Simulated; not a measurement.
Wanted: the native input for a run.

| Item | Value |
| --- | --- |
| Task | band structure |
| Functional | PBEsol |
| Potentials or basis | all-electron LAPW, inner shells corrected to Dirac's equation |
| Cutoff | 218 eV (chosen from the basis error) |
| Basis error allowed | 0.002 eV/atom |
| k mesh | 8 × 8 × 5 |
| Occupations | fermi-dirac, width 0.05 eV |
| Spin | no spin polarisation |

Crystal: SnS2 (Berndtite-2T).

```
CELL_PARAMETERS angstrom
3.63900 0.00000 0.00000
-1.81950 3.15147 0.00000
0.00000 0.00000 5.86800
ATOMIC_POSITIONS crystal
Sn 0.00000 0.00000 0.00000
S 0.66667 0.33333 0.75000
S 0.33333 0.66667 0.25000
```

The input as run:

input.yaml

```yaml
crystal:
  lattice:
    - [3.639, 0.0, 0.0]
    - [-1.8195, 3.1514664444, 0.0]
    - [0.0, 0.0, 5.868]
  atoms:
    - { symbol: Sn, position: [0.0, 0.0, 0.0] }
    - { symbol: S, position: [0.6666666667, 0.3333333333, 0.75] }
    - { symbol: S, position: [0.3333333333, 0.6666666667, 0.25] }
kpoints:
  mp_grid: { grid: [8, 8, 5] }
  band_path:
    path:
      - [0.0, 0.0, 0.0]
      - [0.5, 0.0, 0.0]
      - [0.3333333333, 0.3333333333, 0.0]
      - [0.0, 0.0, 0.0]
      - [0.0, 0.0, 0.5]
      - [0.5, 0.0, 0.5]
      - [0.3333333333, 0.3333333333, 0.5]
      - [0.0, 0.0, 0.5]
    npoints: 10
scf:
  occupations: { method: fermi_dirac, width: 0.05 }
hamiltonian:
  xc: pbesol
  pseudopotentials:
    kind: all_electron
    lapw: { basis_error: 0.002 }
    dirac_shells: { S: ["2p"], Sn: ["3p", "3d"] }
output:
  forces: true
  stress: true
  eigenvalues: true
```

Potentials or basis: all-electron LAPW, inner shells corrected to Dirac's equation.

Run with:

```sh
$ dft run input.yaml --threads 2 --pin off --max-ram 8192MiB --backend cpu --events-out ev --progress --plain --runs-dir out
```

Results of the run:

```json
{
 "Pressure": "1.2 GPa",
 "Largest force": "0.098 eV/Å",
 "Band gap on the k mesh": "1.38 eV, indirect (least direct gap 1.87 eV)",
 "Band gap along the path": "1.41 eV, indirect (least direct gap 1.87 eV)"
}
```

Caveat: spin-orbit coupling is left out, which moves the levels of the heavy elements; this functional lacks dispersion, which binds the layers, so the pressure and a relaxed spacing across them are unreliable.

Run time: 22 s on 2 threads of Intel(R) Xeon(R) Processor @ 2.50GHz (Skylake/Cascade Lake), with other jobs on the host, peak memory 0.36 GiB.
